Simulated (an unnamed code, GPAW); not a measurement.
WN2: GLLB-SC, run from Python

These are simulated results from GPAW 26.7.0, not measurements. The cell began as a database structure and was relaxed with r2SCAN in plane waves (unnamed code). All runs are without spin polarisation.

Space group P-6m2 (No. 187), hexagonal; conventional cell a = 2.910 Å, c = 3.893 Å, 9.52 Å³ an atom. W is surrounded by 6 N at 2.09 Å and 6 W at 2.91 Å; N is surrounded by 1 N at 1.42 Å and 3 W at 2.09 Å.

GLLB-SC is a model potential. Its fundamental gap is the Kohn-Sham gap plus a derivative discontinuity, which the script evaluates at the band edges among the listed k points. Its total energy isn't variational and serves nothing here.

Input script:

```python
import json
from ase import Atoms
from gpaw import GPAW, PW, FermiDirac

atoms = Atoms(['W', 'N', 'N'],
              cell=[[2.910021, 0.0, 0.0], [-1.45501, 2.520152, 0.0], [0.0, 0.0, 3.892819]],
              scaled_positions=[[0.666667, 0.333333, 0.5], [-0.0, -0.0, 0.818055], [-0.0, -0.0, 0.181945]],
              pbc=True)
calc = GPAW(mode=PW(400), xc='GLLBSC', kpts={'size': (6, 6, 4), 'gamma': True},
            occupations=FermiDirac(0.02), maxiter=100, legacy_gpaw=True, txt='gpaw.txt')
atoms.calc = calc
res = {'energy': atoms.get_potential_energy(force_consistent=True)}
res['electrons'] = calc.get_number_of_electrons()
res['k'] = calc.get_ibz_k_points().tolist()
res['levels'] = [calc.get_eigenvalues(kpt=i).tolist() for i in range(len(res['k']))]
points = [[0.0, 0.0, 0.0], [0.5, 0.0, 0.0], [0.333333, 0.333333, 0.0], [0.0, 0.0, 0.5], [0.5, 0.0, 0.5], [0.333333, 0.333333, 0.5], [0.268229, 0.268229, -0.5], [0.3, 0.3, 0.5]]
bands = calc.fixed_density(kpts=points, symmetry='off', nbands=round(res['electrons']) // 2 + 6, convergence={'bands': -2}, txt='bands.txt')
res['points'] = [bands.get_eigenvalues(kpt=i).tolist() for i in range(len(points))]
homo, lumo = bands.get_homo_lumo()
potential = calc.hamiltonian.xc.response.calculate_discontinuity_potential(homo, lumo)
res['discontinuity'] = bands.hamiltonian.xc.response.calculate_discontinuity(potential)
json.dump(res, open('results.json', 'w'))
print('free energy (eV):', round(res['energy'], 5))
```

Command: `python run.py`.

The log gpaw.txt, trimmed of paths, versions and times, then the last line on the terminal. An iter line gives the energy in eV and the logarithms of the changes of orbitals (plane waves alone) and density (c: converged):

```
___ ___ ___ _ _ _
 |   |   |_  | | | |

 | | | | | . | | | |

 |__ |  _|___|_____|  26.7.0
 |___|_|

Input parameters:
  kpts: {gamma: True,
         size: (6, 6, 4)}
  maxiter: 100
  mode: {ecut: 400.0,
         name: pw}
  occupations: {fixmagmom: False,
                name: fermi-dirac,
                width: 0.02}
  xc: GLLBSC

System changes: positions, numbers, cell, pbc, initial_charges, initial_magmoms

Initialize ...

species:
  W:
    name:    Tungsten
    Z:       74.0
    valence: 14
    core:    60
    charge:  0.0  # [|e|]
    compensation charges:
      type: gauss
      rc: 0.40  # [Å]
      lmax: 2
    cutoffs:
      filter: 2.36  # [Å]
      core: 2.96  # [Å]
    projectors
    | kind |    occ | energy [eV] | rcut [Å] |

    |------|--------|-------------|----------|

    |   5s |  2.000 |     -80.556 |    1.344 |

    |   6s |  2.000 |      -7.659 |    1.344 |

    |   5p |  6.000 |     -44.785 |    1.355 |

    |   6p |  0.000 |      -2.636 |    1.355 |

    |   5d |  4.000 |      -6.179 |    1.228 |

    |    d |        |      21.032 |    1.228 |

    Using partial waves for W as LCAO basis

  N:
    name:    Nitrogen
    Z:       7.0
    valence: 5
    core:    2
    charge:  0.0  # [|e|]
    compensation charges:
      type: gauss
      rc: 0.18  # [Å]
      lmax: 2
    cutoffs:
      filter: 1.11  # [Å]
      core: 0.96  # [Å]
    projectors
    | kind |    occ | energy [eV] | rcut [Å] |

    |------|--------|-------------|----------|

    |   2s |  2.000 |     -22.351 |    0.603 |

    |   2p |  3.000 |     -10.227 |    0.529 |

    |    s |        |       4.860 |    0.603 |

    |    p |        |      16.985 |    0.529 |

    |    d |        |       0.000 |    0.577 |

    Using partial waves for N as LCAO basis

Reference energy: -441596.210531  # eV

Spin-paired calculation

Convergence criteria:
 Maximum [total energy] change in last 3 cyles: 0.0005 eV / valence electron
 Maximum integral of absolute [dens]ity change: 0.0001 electrons / valence electron
 Maximum integral of absolute [eigenst]ate change: 4e-08 eV^2 / valence electron
 Maximum number of scf [iter]ations: 100
 (Square brackets indicate name in SCF output, whereas a 'c' in
 the SCF output indicates the quantity has converged.)

Symmetries present (total): 2

  ( 1  0  0)  ( 1  0  0)
  ( 0  1  0)  ( 0  1  0)
  ( 0  0  1)  ( 0  0 -1)

144 k-points: 6 x 6 x 4 Monkhorst-Pack grid + [1/12,1/12,1/8]
60 k-points in the irreducible part of the Brillouin zone
       k-points in crystal coordinates                weights
   0:     0.00000000    0.00000000    0.00000000          1/144
   1:     0.00000000    0.00000000    0.25000000          2/144
   2:     0.00000000    0.00000000    0.50000000          1/144
   3:     0.00000000    0.16666667    0.00000000          2/144
   4:     0.00000000    0.16666667    0.25000000          4/144
   5:     0.00000000    0.16666667    0.50000000          2/144
   6:     0.00000000    0.33333333    0.00000000          2/144
   7:     0.00000000    0.33333333    0.25000000          4/144
   8:     0.00000000    0.33333333    0.50000000          2/144
   9:     0.00000000    0.50000000    0.00000000          1/144
          ...
  59:     0.50000000    0.50000000    0.50000000          1/144

Wave functions: Plane wave expansion
  Cutoff energy: 400.000 eV
  Number of coefficients (min, max): 498, 531
  Pulay-stress correction: 0.000000 eV/Ang^3 (de/decut=0.000000)
  Using FFTW library
  ScaLapack parameters: grid=1x1, blocksize=None
  Wavefunction extrapolation:
    Improved wavefunction reuse through dual PAW basis

Occupation numbers: Fermi-Dirac:
  width: 0.0200  # eV

Eigensolver
   Davidson(niter=2)

Densities:
  Coarse grid: 14*14*18 grid
  Fine grid: 28*28*36 grid
  Total Charge: 0.000000

Density mixing:
  Method: separate
  Backend: msr1
  Linear mixing parameter: 0.05
  old densities: 10
  Width of damping distribution: 1.1
  Damping of long wavelength oscillations: 20

Hamiltonian:
  XC and Coulomb potentials evaluated on a 28*28*36 grid
  Using the GLLBSC Exchange-Correlation functional
  External potential:
    NoExternalPotential

XC parameters: GLLBSC functional being used consists of
  -----------------------------------------------------------------------
  | Weight | Module     | Description                                   |

  -----------------------------------------------------------------------
  |  1.000 | SCREENING  | GGA_X_PBE_SOL with 2 nearest neighbor stencil |

  |  1.000 | RESPONSE   | eps=0.0500 eV                                 |

  |  1.000 | XC         | GGA_C_PBE_SOL with 2 nearest neighbor stencil |

  -----------------------------------------------------------------------

Total number of cores used: 1

Number of atoms: 3
Number of atomic orbitals: 21
Number of bands in calculation: 19
Number of valence electrons: 24
Bands to converge: occupied

... initialized

Initializing position-dependent things.

Density initialized from atomic densities
Creating initial wave functions:
  19 bands from LCAO basis set
Positions:
   0 W      1.455012    0.840050    1.946409    ( 0.0000,  0.0000,  0.0000)
   1 N      0.000000    0.000000    3.184540    ( 0.0000,  0.0000,  0.0000)
   2 N      0.000000    0.000000    0.708279    ( 0.0000,  0.0000,  0.0000)

Unit cell:
           periodic     x           y           z      points  spacing
  1. axis:    yes    2.910021    0.000000    0.000000    14     0.1800
  2. axis:    yes   -1.455010    2.520152    0.000000    14     0.1800
  3. axis:    yes    0.000000    0.000000    3.892819    18     0.2163

  Lengths:   2.910021   2.910021   3.892819
  Angles:   90.000000  90.000000 119.999993

Effective grid spacing dv^(1/3) = 0.2008

iter:   1   -30.633634
iter:   2   -29.987471   -0.96  -1.01
iter:   3   -28.704489   -1.91  -1.07
iter:   4   -27.212134   -1.54  -1.27
iter:   5   -27.298330   -2.19  -1.79
iter:   6   -27.138941   -3.42  -2.18
iter:   7   -27.136140   -4.12  -2.66
iter:   8   -27.128436c  -4.85  -3.16
iter:   9   -27.126534c  -6.08  -3.39
iter:  10   -27.124173c  -6.23  -3.81
iter:  11   -27.124654c  -7.58c -4.22c

Converged after 11 iterations.

Energy contributions relative to reference atoms: (reference = -441596.210531)

Kinetic:        +30.158100
Potential:      -29.367114
External:        +0.000000
XC:             -27.970475
Entropy (-ST):   -0.000000
Local:           +0.054835
SIC:             +0.000000
--------------------------
Free energy:    -27.124654
Extrapolated:   -27.124654

GLLBSC response reference energy: 11.97934 eV (from HOMO)

Showing only first 2 kpts
 Kpt  Band  Eigenvalues  Occupancy
  0    10      9.75135    2.00000
  0    11     10.90305    2.00000
  0    12     13.37909    0.00000
  0    13     13.37978    0.00000

  1    10      8.69902    2.00000
  1    11     10.27581    2.00000
  1    12     14.26927    0.00000
  1    13     14.26955    0.00000

Fermi level: 12.67923

Gap: 1.263 eV
Transition (v -> c):
  (s=0, k=44, n=11, [0.33, 0.33, 0.50]) -> (s=0, k=42, n=12, [0.33, 0.33, 0.00])
Direct/indirect transitions are different
Direct gap: 1.362 eV
Transition at: (s=0, k=44, n=11, [0.33, 0.33, 0.50])

free energy (eV): -27.12465
```

The gap in the log is over the mesh alone; results.json adds the listed points. GLLB-SC gives a gap of 1.22 eV (0.924 eV Kohn-Sham over the listed points plus 0.291 eV discontinuity). On the same cell, plane-wave PBE (unnamed code, 12×12×6 k points and the special points) gives a gap of 1.12 eV and r2SCAN a gap of 1.24 eV; on shared hosts these took about 3.6 and 8.1 core-seconds on the 3-atom cell. Spin-orbit coupling, left out in all these runs, can cut or reorder the gap by tenths of an eV, up to about 1 eV with Pb or Bi.

Spin-orbit coupling is left out, which matters wherever the heavy atoms make up the band edges.
